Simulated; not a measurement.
Theory: DFT PBE, scalar-relativistic, plane waves, PAW. Settings: cutoff 420 eV, Γ-centred meshes spaced at most about 0.3 Å⁻¹, and about 0.25 Å⁻¹ or finer for metals (2π included), Gaussian smearing. No spin polarisation in the final relaxations.

All energies are static (0 K, no zero-point motion).

Two relaxed structures of Bi2Te2S:

A.

```xyz
5
Lattice="9.3114 -2.2194 0.0000 9.3114 2.2194 0.0000 -0.8109 0.0000 4.4153" Properties=species:S:1:pos:R:3 pbc="T T T"
Bi   15.3247    0.0000    3.9360
Bi    2.4873    0.0000    0.4793
Te   12.0252    0.0000    2.9750
Te    5.7868    0.0000    1.4403
S     0.0000    0.0000    0.0000
```

B.

```xyz
5
Lattice="4.6578 0.0000 0.0000 0.0000 4.6578 0.0000 0.0000 0.0000 7.9073" Properties=species:S:1:pos:R:3 pbc="T T T"
Bi    2.3289    0.0000    4.1230
Bi    0.0000    2.3289    4.1230
Te    2.3289    0.0000    7.2279
Te    0.0000    2.3289    7.2279
S     0.0000    0.0000    2.3615
```

Question: Which form is favoured at zero pressure, and by what margin per atom?

Answer: A is lower, by 201 meV/atom. A has space group C2/m (No. 12), 36.5 Å³/atom and a gap of 0.14 eV on its mesh; B has space group P4mm (No. 99), 34.3 Å³/atom and no gap. Counting S or Te atoms around Bi (for each partner element, those within 1.25 times its shortest distance or 1.15 times the sum of covalent radii, where it is the nearest in units of that sum or under 1.3), A has Bi 6 and B has Bi 3. In A, around Bi lie 1 S at 2.53 Å, 2 Te at 3.11 Å and 3 Te at 3.35–3.44 Å; Te is surrounded by 2 Bi at 3.11 Å and 3 Bi at 3.35–3.44 Å; S has 2 Bi at 2.53 Å. In B, around Bi lie 2 S at 2.92 Å, 1 Te at 3.10 Å and 4 Bi at 3.29 Å; Te has 1 Bi at 3.10 Å, 4 Te at 3.29 Å and 2 S at 3.83 Å; S has 4 Bi at 2.92 Å and 4 Te at 3.83 Å. Origin: A is a Materials Project cell, relaxed; B was invented. A third cell relaxed alike, in R-3m (a cell as deposited in COD), lies 224 meV/atom below the lower of the two.

No dispersion correction is applied, so the spacing and binding between layers, chains or molecules are poorly described (P4mm), and this can change margins and order among such cells. These runs have no spin–orbit coupling, which can matter for Bi and Te. Kohn–Sham gaps at this level usually fall short of measured ones. The missing spin–orbit coupling can work the other way here. Cells relaxed within their symmetry can be saddle points.

Run times: 3 of the runs behind this (PBE cell relaxation; inputs of 5 atoms) took 90 s to 5.8 min of wall time each, on one thread of AMD EPYC 9R45 (Zen 5). Launch command: `dft run input.yaml --threads 1 --pin off --max-ram 2560MiB --backend cpu --events-out ev --progress --plain --runs-dir out`. The hosts were shared, and the program was a development build.
